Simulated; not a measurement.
Does ZnGa2S4 in I-4 form from Ga2S3 and ZnS?

Plane-wave DFT with scalar-relativistic PAW potentials, cutoff 420 eV, Γ-centred meshes chosen by cell and gap, Gaussian smearing with energies taken to zero width. Every cell was relaxed (cell and atoms) in a run of its own, within the symmetry of its start. Functional: PBE.

The ternary relaxed to I-4, 7 atoms in the computed cell, a = 5.370 Å, c = 10.507 Å; sites (symmetry × multiplicity) Zn -4.. × 2, Ga -4.. × 2 + -4.. × 2, S 1 × 8.

Total energies hold large constants for each element; a whole number of eV per atom of each element is taken off below, which cancels in a balanced reaction.

| compound | lowest structure computed | structures tried | V (Å³/atom) | gap on mesh (eV) | E (eV per formula unit, common shift removed) |
| --- | --- | --- | --- | --- | --- |
| ZnGa2S4 | I-4 | 2 | 21.64 | 2.24 | -5.4953 |
| Ga2S3 | Cc | 6 | 22.86 | 1.68 | -3.5748 |
| ZnS | F-43m | 11 | 20.15 | 2.02 | -1.7344 |

Balance the reaction and work out its energy at 0 K.

The balance is Ga2S3 + ZnS → ZnGa2S4. ΔE = -0.186 eV per formula unit, -27 meV/atom, and the volume changes by -2.0 %. The ternary lies below these binaries, so it can form from them; whether it is stable also hangs on other ternaries and on other oxidation states, which this balance leaves out. Against the elements it is bound by 0.74 eV/atom, 28 times the size of this reaction energy: most of the binding is already in the binaries, and stability is decided by the small rest. A lower form of a binary that wasn't tried would raise the value, and a lower form of the ternary would lower it.

Time and hardware: 6 timed runs behind this (inputs of 2 to 32 atoms) took 10 s to 2.5 min of wall time each (median 27 s), on 1 to 10 threads of various AMD EPYC, Arm Neoverse and Intel Xeon processors (where recorded). Launch command of the longest: `dft run input.yaml --threads 1 --pin off --max-ram 2560MiB --backend cpu --events-out ev --progress --plain --runs-dir out`. Some hosts were shared with other jobs. The program was a development build.
